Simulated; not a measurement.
Runs of the program on MoS2. The cell holds a slab with vacuum, 9 atoms: a = 3.184 Å, b = 3.184 Å, c = 28.387 Å, α = 90.00°, β = 90.00°, γ = 120.00°.

```csv
task,level,cell,points for each segment of the path,gap on the mesh (eV),relaxed volume (Å³/atom),largest force (eV/Å)
relaxation of cell and atoms,LDA,relaxed,-,1.00,25.92,-
band structure,BLYP,as given,10,1.29,-,0.72
band structure,PBEsol,as given,10,1.29,-,0.15
relaxation of cell and atoms,revPBE,relaxed,-,(b),(a),-
```

Alike in all rows: potentials or basis built-in PAW; no spin polarisation; k mesh 10 × 10 × 1; cutoff (eV) 420; smearing fermi-dirac 0.05 eV.

Question: Fill in the values left out.

Answer: (a) 27.39; (b) 1.68.

Caveats: the PAW data sets come from PBE, with cores solved anew for the run's functional, which leaves a small shift of forces and pressure; the plane-wave basis is chosen anew once the cell has moved, so the energies of steps on either side of that aren't comparable (some runs); the k mesh misses the band edges, so the gap on the mesh is wider than the one along the path (some runs).

A k mesh can miss the band edges, and the runs leave out spin-orbit coupling on Mo.

Wall-clock times with 9 atoms in the input: BLYP band structure, 24 s; PBEsol band structure, 31 s; LDA cell relaxation, 32 s; revPBE cell relaxation, 1.8 min. They ran on 4 threads of Arm Neoverse V1 or Arm Neoverse V2. Each time covers all that its run computed. The hosts were shared, so the times are rough. The program was a development build.
